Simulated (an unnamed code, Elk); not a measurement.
Bands of BiTe

```
Bi Te
1.0
     0.00000    3.25332    3.25332
     3.25332    0.00000    3.25332
     3.25332    3.25332    0.00000
Bi Te
1 1
Direct
  0.00000 0.00000 0.00000
  0.50000 0.50000 0.50000
```

Atoms are numbered in the order listed.

Structure from Materials Project entry mp-567362 (possibly hypothetical), not relaxed further.

No spin–orbit coupling, which matters for the heavy atoms here.

Computed with DFT, PBE, all-electron APW+lo, Dirac cores, scalar-relativistic bands in Elk 11.2.3 with local patches.

Sampling and basis: a Γ-centred 9×9×9 k mesh, Fermi–Dirac smearing of 0.0272 eV, R·Kmax = 8 on the mean sphere radius, lmax = 10, no spin polarisation; the unnamed code's LAPW agrees with Elk's plain run of this crystal in finding no gap (where the two part, Elk's levels and gaps are left out).

Points in fractions of the reciprocal vectors of this cell: Γ (0, 0, 0), X (0.5, 0, 0.5), U (0.625, 0.25, 0.625), K (0.375, 0.375, 0.75), L (0.5, 0.5, 0.5), W (0.5, 0.25, 0.75). The path joins them by straight lines in the order Γ–X–U–K–Γ–L–W–X; legs that retrace an earlier one aren't tabulated. Energies are in eV from the Fermi level.

Q: Is there a gap?

A: none: with an odd electron count and no spin polarisation the bands can't all be full, a metal in this set-up (spin order or a larger cell could open a gap).

Q: List the levels between -5 and 5 eV at the symmetry points.

A: 
Γ: -2.47 (×3), 2.16 (×3), 4.76 (×3)
X: -3.90 (×2), 2.35, 3.56 (×2), 4.88
U: -3.41, -3.36, 1.99 (×2), 3.91, 4.31
K: -3.41, -3.36, 1.99 (×2), 3.91, 4.31
L: -1.85 (×2), -1.56, -0.77, -0.56 (×2)
W: -4.83 (×2), -1.53, -0.21, 3.92 (×2)

Wall-clock with 2 atoms in the input: unnamed code, 9.4 s, on one thread (processor not recorded). The unnamed code was a development build.
